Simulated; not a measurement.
## Ti3Si: equation of state with LDA

The system is Ti3Si.

```
Ti Si
1.0
     0.00000    3.14436    3.14436
     3.14436    0.00000    3.14436
     3.14436    3.14436    0.00000
Ti Si
3 1
Direct
  0.00000 0.00000 0.00000
  0.25000 0.25000 0.25000
  0.75000 0.75000 0.75000
  0.50000 0.50000 0.50000
```

The cell comes from a database or a generator and needn't be the stable form of this composition.

```json
{"Program": "unnamed code", "Task": "equation of state", "Functional": "LDA", "Potentials or basis": "all-electron LAPW, scalar-relativistic", "Basis error allowed": "0.002 eV/atom", "k mesh": "7 × 7 × 7", "Occupations": "fermi-dirac, width 0.05 eV", "Spin": "no spin polarisation"}
```

```yaml
Equilibrium_volume: "14.51 Å³/atom (rough: see the caveat)"
Bulk_modulus: 151 GPa (rough)
```

Energy against volume, from the lowest point:
```tsv
volume (Å³/atom)	energy (meV/atom)
14.611	0.00
14.922	4.91
15.233	15.29
15.544	30.58
15.855	50.30
16.166	74.00
16.477	101.28
```

All runs of the series together: 53 s on 2 threads of Arm Neoverse V1, with other jobs on the host.

Caveat: the minimum lies near or beyond the end of the volumes run.
